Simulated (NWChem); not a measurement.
# C3H6O (acetone) at 6 levels

Wanted: a comparison of 6 runs (HF/STO-3G, HF/3-21G, B3LYP/6-31G*, B2PLYP/cc-pVDZ, MP3/cc-pVDZ) of C3H6O (acetone). 

The results are computed with NWChem 7.3.0.

47 further runs of the same task are left out: 47 set aside as unsound or not needed.

**What is known from experiment.**

The most precise data for acetone, $\mathrm{CH_3C(O)CH_3}$, are its rotational constants. For the ground vibrational state of the main isotopologue, $A = 10165.21778(28)$, $B = 8515.16307(25)$ and $C = 4910.19878(21)$ MHz, quoted from earlier work [2]. For $\mathrm{^{13}CH_3C(O)CH_3}$, millimetre and submillimetre absorption of an enriched gas sample gave $A = 10083.03346(8)$, $B = 8277.506507(96)$ and $C = 4811.468723(58)$ MHz, in a fit reaching 1100 GHz [2]. Both sets come from the ERHAM internal-rotation model in A-reduction, with standard errors in parentheses [2]. The substitution lowers $A$, $B$ and $C$ by 82.2, 237.7 and 98.7 MHz; a calculated geometry should reproduce these differences closely, with no change in its electronic energy surface.

Two torsionally excited states of the main isotopologue were fitted from room-temperature spectra; the constants are effective ones, and the authors advise caution with the excited-state model [1]. For $v_{12}=1$, $A = 10177.0066(33)$, $B = 8502.9735(21)$ and $C = 4910.3451(15)$ MHz [1]. For $v_{17}=1$, $A = 10191.123(98)$ and $B = 8480.859(81)$ MHz [1]. Relative to the ground state, $A$ rises by 11.8 and 25.9 MHz and $B$ falls by 12.2 and 34.3 MHz, so a single torsional quantum moves these constants by far more than the fitting errors.

The dipole moment is $2.93 \pm 0.03$ D along the $b$ inertial axis, an earlier result that two papers quote [1][2]. As this is the only nonzero component [2], it can be compared directly with a calculated total moment. The effective barrier to methyl internal rotation, derived in earlier work for the main isotopologue, is $249.232\ \mathrm{cm^{-1}}$ [2].

The vibrational data are coarser. Acetone vapour in humid air absorbs near 2970, 1735, 1435, 1365, 1217 and $1092\ \mathrm{cm^{-1}}$, an attribution that rests on a database [4]. A peak at $1738\ \mathrm{cm^{-1}}$, which emerged when 2-propanol was heated over alumina, was assigned to the C=O stretch of acetone [5]. It agrees with the 1735 band to $3\ \mathrm{cm^{-1}}$.

Acetone diluted 1:10 in porous $\mathrm{N_2}$ ice at 11 K, measured by FTIR transmission before irradiation, has its C=O stretch at $1710.9\ \mathrm{cm^{-1}}$ [3]. This is 24 to $27\ \mathrm{cm^{-1}}$ below the gas values, probably because of the surroundings, so the gas values are the better reference for a free molecule. Other bands of the ice include the $\mathrm{CC_2}$ symmetric and antisymmetric stretches at 791.8 and $1229.0\ \mathrm{cm^{-1}}$, $\mathrm{CH_3}$ rocking at 871.3, 897.9 and $1096.8\ \mathrm{cm^{-1}}$, and asymmetric $\mathrm{CH_3}$ stretches at 2970.2 and $3006.3\ \mathrm{cm^{-1}}$ [3]. Bands at 1366.2 and $1419.7\ \mathrm{cm^{-1}}$ are both assigned to symmetric $\mathrm{CH_3}$ deformation [3]; for the second this is unusual, since acetone bands above $1400\ \mathrm{cm^{-1}}$ normally belong to asymmetric deformations.

A static calculation yields equilibrium rotational constants, which differ from the ground-state ones by up to about 1 %, and harmonic wavenumbers, which lie above the observed fundamentals by roughly $30\ \mathrm{cm^{-1}}$ for C=O and by some 4 % for the C–H stretches.

Sources

[1] "Laboratory rotational spectroscopy of isotopic acetone, CH$_3^{13}$C(O)CH$_3$ and $^{13}$CH$_3$C(O)CH$_3$, and astronomical search in Sagittarius B2(N2)" (2019, arXiv:1907.08073)
[2] "LLWP -- A new Loomis-Wood Software at the Example of Acetone-13C1" (2022, arXiv:2207.13953)
[3] "Chemical reactions in the nitrogen-acetone ice induced by cosmic ray analogs: relevance for the Solar System" (2017, arXiv:1712.01829)
[4] "In situ IR spectroscopy data and effect of the operational parameters on the photocatalytic activity of N-doped TiO2" (2019, doi:10.1016/j.dib.2019.103917)
[5] "Na-Influenced Bulk and Surface Properties of the So-Called Iota(ι)-Alumina: Spectroscopy and Microscopy Studies" (2021, doi:10.3389/fchem.2021.633877)

The runs below aren't set against these values.

## Step 1: The system as given

The species is C3H6O (10 atoms), meant as a singlet with charge 0. As SMILES, `CC(C)=O`. The C1–C2 distance was set to 1.958 Å, away from the relaxed value.

Bond lengths: C2–C3 1.506 Å, C2–O4 1.206 Å, C1–H5 1.093 Å, C1–H6 1.094 Å, C1–H7 1.088 Å, C3–H8 1.094 Å, C3–H9 1.088 Å, C3–H10 1.093 Å. Angles: C3–C2–O4 121.8°, C2–C3–H8 109.7°, C2–C3–H9 110.1°, C2–C3–H10 110.6°, H8–C3–H9 109.5°, H8–C3–H10 106.8°, H9–C3–H10 110.1°, H5–C1–H6 106.8°, H5–C1–H7 110.1°, H6–C1–H7 109.5°. A long bond or contact: C1–C2 1.958 Å.

## Step 2: A single-point energy at HF/STO-3G (run 1)

Contents of calc.nw:

```
start calc
memory total 2200 mb

geometry noautosym nocenter noautoz
   C       -1.141923       1.082783      -0.666966
   C        0.498000       0.046700      -0.400600
   C        0.525100      -0.866200       0.797100
   O        1.435000       0.134800      -1.154100
   H       -2.015723       0.425583      -0.672766
   H       -1.276923       1.779883       0.165534
   H       -1.086223       1.638483      -1.601066
   H       -0.233900      -1.646100       0.683600
   H        1.506700      -1.325600       0.895800
   H        0.276100      -0.314000       1.707400
end

basis spherical bse
   * library STO-3G
end

scf
   thresh 1e-08
   maxiter 80
end

task scf energy
```

On the command line:

```console
$ nwchem calc.nw > calc.out
```

Output:

```text
[...]
  functions       =    26
[...]
  wavefunction    = RHF
[...]
         Total SCF energy =   -189.466344583111
      One-electron energy =   -481.030782088098
      Two-electron energy =    179.248677319211
 Nuclear repulsion energy =    112.315760185776
        Time for solution =      1.0s
[...]
```

It took 1.6 s on 1 thread of AMD EPYC 9R45 (Zen 5), shared host; peak memory 0.099 GiB.

## Step 3: A single-point energy at HF/3-21G (run 2)

Contents of m1.nw:

```
start m1
memory total 2200 mb
charge 0

geometry noautosym nocenter noautoz
   C     -1.141923     1.082783    -0.666966
   C      0.498000     0.046700    -0.400600
   C      0.525100    -0.866200     0.797100
   O      1.435000     0.134800    -1.154100
   H     -2.015723     0.425583    -0.672766
   H     -1.276923     1.779883     0.165534
   H     -1.086223     1.638483    -1.601066
   H     -0.233900    -1.646100     0.683600
   H      1.506700    -1.325600     0.895800
   H      0.276100    -0.314000     1.707400
end

basis spherical bse
   * library 3-21G
end

scf
   nopen 0
   rhf
   thresh 1e-08
   maxiter 80
   print low
end

task scf energy
```

On the command line:

```console
$ nwchem m1.nw > m1.out
```

Output:

```text
[...]
  functions       =    48
[...]
  wavefunction    = RHF
[...]
         Total SCF energy =   -190.834991555909
      One-electron energy =   -481.029889941265
      Two-electron energy =    177.879138199580
 Nuclear repulsion energy =    112.315760185776
        Time for solution =      1.1s
 Task  times  cpu:        1.1s     wall:        1.1s
[...]
```

Run time: 1.6 s. Hardware: 1 thread of AMD EPYC 9R45 (Zen 5), shared host; peak memory 0.099 GiB.

Run 3 isn't shown in full; the table further down has it.

## Step 4: The energy at B3LYP/6-31G(d) (Cartesian functions) (run 4)

Contents of geom.xyz:

```xyz
10
C3H6O
C     -1.141923     1.082783    -0.666966
C      0.498000     0.046700    -0.400600
C      0.525100    -0.866200     0.797100
O      1.435000     0.134800    -1.154100
H     -2.015723     0.425583    -0.672766
H     -1.276923     1.779883     0.165534
H     -1.086223     1.638483    -1.601066
H     -0.233900    -1.646100     0.683600
H      1.506700    -1.325600     0.895800
H      0.276100    -0.314000     1.707400
```

Contents of geom.nw:

```
start geom
title "C3H6O"
memory total 2200 mb
geometry units angstroms noautosym nocenter noautoz
  load format xyz geom.xyz
end
basis cartesian
  * library 6-31G*
end
dft
  xc b3lyp
  mult 1
  grid xfine
  convergence energy 1e-08
  maxiter 100
  mulliken
  noprint "final vectors analysis"
end
task dft energy
```

On the command line:

```console
$ nwchem geom.nw > geom.out
```

Output:

```text
[...]
          Wavefunction type:  closed shell.
          No. of atoms     :    10
          No. of electrons :    32
[...]
          Charge           :     0
          Spin multiplicity:     1
[...]
          AO basis - number of functions:    72
[...]
              XC Information
              --------------
                         B3LYP Method XC Potential
                     Hartree-Fock (Exact) Exchange  0.200
                        Slater Exchange Functional  0.800 local
                    Becke 1988 Exchange Functional  0.720 non-local
              Lee-Yang-Parr Correlation Functional  0.810
                  VWN I RPA Correlation Functional  0.190 local
[...]
 d= 0,ls=0.0,diis     1   -192.9900432311 -3.05D+02  2.32D-02  1.05D+00     1.9
[...]
 d= 0,ls=0.0,diis    11   -193.1122294540 -8.16D-10  4.75D-07  6.16D-10    17.3
         Total DFT energy =     -193.112229453982
      One electron energy =     -483.196080475698
           Coulomb energy =      204.730930600279
    Exchange-Corr. energy =      -26.962839764340
 Nuclear repulsion energy =      112.315760185776
[...]
      Total Density - Mulliken Population Analysis
     ---------------------------------------------
    Atom       Charge   Shell Charges
 -----------   ------   -------------------------------------------------------
    1 C    6     6.55   1.99  0.68  2.02  0.73  1.12  0.02
    2 C    6     5.57   1.99  0.74  1.83  0.50  0.48  0.04
    3 C    6     6.52   1.99  0.68  2.15  0.65  1.02  0.03
    4 O    8     8.38   1.99  0.92  2.86  1.01  1.60 -0.00
    5 H    1     0.85   0.52  0.32
    6 H    1     0.84   0.52  0.32
    7 H    1     0.83   0.52  0.31
    8 H    1     0.82   0.52  0.30
    9 H    1     0.82   0.52  0.29
   10 H    1     0.82   0.52  0.30
[...]
```

It took 18 s on 1 thread of AMD EPYC 9R45 (Zen 5), shared host; peak memory 0.14 GiB.

Run 5 isn't shown in full; the table further down has it.

## Step 5: The energy at MP3/cc-pVDZ (run 6)

Contents of c3h6o.nw:

```
start c3h6o
title "C3H6O"
memory stack 330 mb heap 110 mb global 1760 mb
geometry units angstrom noautosym nocenter noautoz
  C    -1.141923    1.082783   -0.666966
  C     0.498000    0.046700   -0.400600
  C     0.525100   -0.866200    0.797100
  O     1.435000    0.134800   -1.154100
  H    -2.015723    0.425583   -0.672766
  H    -1.276923    1.779883    0.165534
  H    -1.086223    1.638483   -1.601066
  H    -0.233900   -1.646100    0.683600
  H     1.506700   -1.325600    0.895800
  H     0.276100   -0.314000    1.707400
end
basis "ao basis" spherical bse
  C library cc-pVDZ
  O library cc-pVDZ
  H library cc-pVDZ
end
scf
  thresh 1e-08
  maxiter 80
end
tce
  scf
  mbpt3
  freeze core 4
  maxiter 60
end
task tce energy
```

On the command line:

```console
$ nwchem c3h6o.nw > c3h6o.out
```

Output:

```text
[...]
  functions       =    86
[...]
  wavefunction    = RHF
[...]
         Total SCF energy =   -191.921321340257
      One-electron energy =   -482.648757930237
      Two-electron energy =    178.411676404203
 Nuclear repulsion energy =    112.315760185776
        Time for solution =     12.1s
[...]
         Wavefunction type : Restricted Hartree-Fock
          No. of electrons :    32
[...]
         Spin multiplicity : singlet
[...]
```

Run time: 27 s. Hardware: 1 thread of AMD EPYC 9R45 (Zen 5), shared host; peak memory 1.4 GiB.

## Step 6: Overview of the runs

```csv
run,level,iteration cap,module,energy (Eh),wall time
1,HF/STO-3G,80,scf,-189.466345,1.6 s
2,HF/3-21G,80,scf,-190.834992,1.6 s
3,B3LYP/6-31G* (spherical functions),100,dft,-193.108640,17 s
4,B3LYP/6-31G* (Cartesian functions),100,dft,-193.112229,18 s
5,B2PLYP/cc-pVDZ,100,dft,-192.914387,32 s
6,MP3/cc-pVDZ,80,tce,-192.559141,27 s
```

## Step 7: Summary of results

| quantity | value |
| --- | --- |
| run 6: total energy | -192.55914 Eh |
| run 6: HOMO energy (Hartree–Fock orbitals) | -10.14 eV |
| run 6: LUMO energy (Hartree–Fock orbitals) | 4.33 eV |
| run 6: HOMO–LUMO gap (Hartree–Fock orbitals) | 14.47 eV |
| run 6: correlation energy (4 core orbitals frozen) | -637.8 mEh |

Over runs 1, 4, 5 the dipole moment (its size) runs from 1.84 D (HF/STO-3G) to 2.65 D (B2PLYP/cc-pVDZ). The two ends differ in method and basis. A double hybrid's value is that of its SCF part. Totals of different functionals can't be ranked against each other. In run 1 the basis is minimal, so the values are rough. All runs together took 97 s, the longest 32 s.
